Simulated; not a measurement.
**ZnNi: pressure against volume**

ZnNi, P4/mmm, a = 2.669 Å, c = 3.221 Å. The structure is a COD entry; whether it is the stable form wasn't checked. The program: PBEsol, PAW, 420 eV, Γ-centred 16×16×14 mesh on 2 atoms, Gaussian smearing 0.10 eV; no spin polarisation. Shape and atoms are relaxed at each volume; pressure is positive in compression.

```
V (Å³/atom) P (GPa)
     10.091        ?
     10.435    20.41
     10.779    12.37
     11.123     5.63
     11.468    -0.03
     11.812    -4.77
     12.156    -8.75
     12.614   -13.05
```

**Question.** Take V0 = 11.468 Å³/atom, count pressures from its P0 = -0.03 GPa, fit the third-order Birch–Murnaghan form to the other rows, and predict the missing pressure.

**Answer.** With the Eulerian strain f = ½[(V0/V)^(2/3) − 1] and y = (P − P0)/[3f(1 + 2f)^(5/2)], the form is the line y = B0 + 1.5 B0 (B0′ − 4) f. Rows (f, y): 0.03248, 179.2; 0.02109, 176.8; 0.01029, 174.2; -0.00976, 170.1; -0.01905, 168.1; -0.03076, 165.4. Means f = 0.0007150, y = 172.30; Σ(Δf)² = 0.003007, ΣΔfΔy = 0.6523; the slope is their ratio. y = 172.1 + 216.9 f GPa, so B0 = 172.1 GPa and B0′ = 4 + 2 × (216.9)/(3 × 172.1) = 4.84. At V = 10.091, f = 0.04451, y = 181.75 and P = 30.01 GPa. The run gave 30.01 GPa, the same to the digits shown.

Wall-clock times with 2 atoms in the input, where recorded: PBEsol fixed-volume relaxation (7 runs), 9.3 to 26 s each; PBEsol cell relaxation, 35 s. They ran on one thread of various Arm Neoverse and Intel Xeon processors. The times give a sense of scale, and aren't a controlled comparison. The hosts were shared, so the times are rough. The program was a development build.
